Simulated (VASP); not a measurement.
Input of a VASP 6.6.1 run:

The input INCAR:

```
SYSTEM = NaHF2
PREC = Accurate
ENCUT = 520
EDIFF = 1E-6
ISMEAR = 0
SIGMA = 0.1
LREAL = .FALSE.
LASPH = .TRUE.
NELM = 100
ALGO = Normal
ISIF = 2
LWAVE = .FALSE.
LCHARG = .FALSE.
GGA = PE
NBANDS = 19
```

The input KPOINTS:

```
Automatic mesh
0
G
  6 6 6
  0 0 0
```

The input POSCAR:

```
NaHF2
1.0
    1.6972920000      0.9799320000      4.5708320000
   -1.6972920000      0.9799320000      4.5708320000
    0.0000000000     -1.9598640000      4.5708320000
Na H F
1 1 2
Direct
    0.0000000000      0.0000000000      0.0000000000
    0.5000000000      0.5000000000      0.5000000000
    0.5829190000      0.5829190000      0.5829190000
    0.4170810000      0.4170810000      0.4170810000
```

Potentials or basis: VASP PAW PBE potentials, release 64 (Na_pv, H, F).

Command:

```sh
$ cat potpaw_PBE.64/Na_pv/POTCAR potpaw_PBE.64/H/POTCAR potpaw_PBE.64/F/POTCAR > POTCAR
$ mpirun -np 1 vasp_std > vasp.out
```

Task: What does it give for the pressure?

Result: 3.4 GPa.

Task: Predict the band gap on the k mesh.

Result: 7.11 eV, indirect (least direct gap 7.30 eV).

Task: Estimate the largest force.

Result: 0.095 eV/Å.

Stress tensor (GPa, compression positive):
```
2.95 0.00 0.00
0.00 2.95 0.00
0.00 0.00 4.42
```

A k mesh can miss the band edges. As with any semilocal functional, this PBE gap is likely too small.

The PBE single point behind this (4 atoms in its input) took 20 s of wall time on one MPI rank of Intel Xeon 6975P-C (Granite Rapids). The host was shared with other jobs.
